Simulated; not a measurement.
Runs of the program on LaNiC2. It takes space group Amm2 (No. 38, orthorhombic). The conventional cell has a = 3.997 Å, b = 4.539 Å, c = 6.119 Å, α = 90.00°, β = 90.00°, γ = 90.00°. La (site symmetry mm2) has 8 C at 2.80 to 2.83 Å and 6 Ni at 3.10 to 3.11 Å as nearest neighbours. Ni (site symmetry mm2) has 4 C at 1.97 to 2.02 Å as nearest neighbours. C (site symmetry m) has 1 C at 1.36 Å as nearest neighbours. The cell is a database's computed one.

```csv
task,level,cell,k mesh,atoms under strain,gap on the mesh (eV),pressure (GPa),moment (μB),relaxed volume (Å³/atom)
relaxation of cell and atoms,RPBE+D3(BJ),relaxed,7 × 7 × 7,-,-,0.0,0.00,(a)
relaxation of cell and atoms,revPBE+D3(BJ),relaxed,7 × 7 × 7,-,-,0.0,0.00,13.54
relaxation of cell and atoms,RPBE+D4,relaxed,7 × 7 × 7,-,-,0.0,0.00,13.66
phonons,LDA,as given,5 × 5 × 5,-,none,-,0.00,-
elastic constants,LDA,as given,5 × 5 × 5,relaxed,none,-7.2,0.00,-
```

Alike in all rows: potentials or basis built-in PAW; spin collinear, ferromagnetic start; cutoff (eV) 420; smearing fermi-dirac 0.05 eV.

Task: Fill in the values left out.

Result: (a) 11.92.

Caveats: the PAW data sets come from PBE, with cores solved anew for the run's functional, which leaves a small shift of forces and pressure; the plane-wave basis is chosen anew once the cell has moved, so the energies of steps on either side of that aren't comparable (some runs); the starting moments weren't kept (some runs); the cell is more than 3 GPa from zero pressure, which shifts response properties (some runs); elastic constants of metals need much finer meshes, so these are rough (some runs).

A k mesh can miss the band edges, and the runs leave out spin-orbit coupling on La.

A gap of «none» marks a metal or a gap under the smearing width.

Wall time of the runs: LDA phonon run, 23 s; RPBE+D4 cell relaxation (4 atoms), 48 s; LDA elastic-constant run (4 atoms), 48 s; RPBE+D3(BJ) cell relaxation (4 atoms), 53 s; revPBE+D3(BJ) cell relaxation (4 atoms), 53 s. They ran on 2 threads of AMD EPYC 9R45 (Zen 5) or Intel Xeon 6975P-C (Granite Rapids). Launch command: `dft run input.yaml --threads 2 --pin off --max-ram 5632MiB --backend cpu --events-out ev --progress --plain --runs-dir out`. This isn't a like-for-like benchmark. The hosts were shared, and the program was a development build.
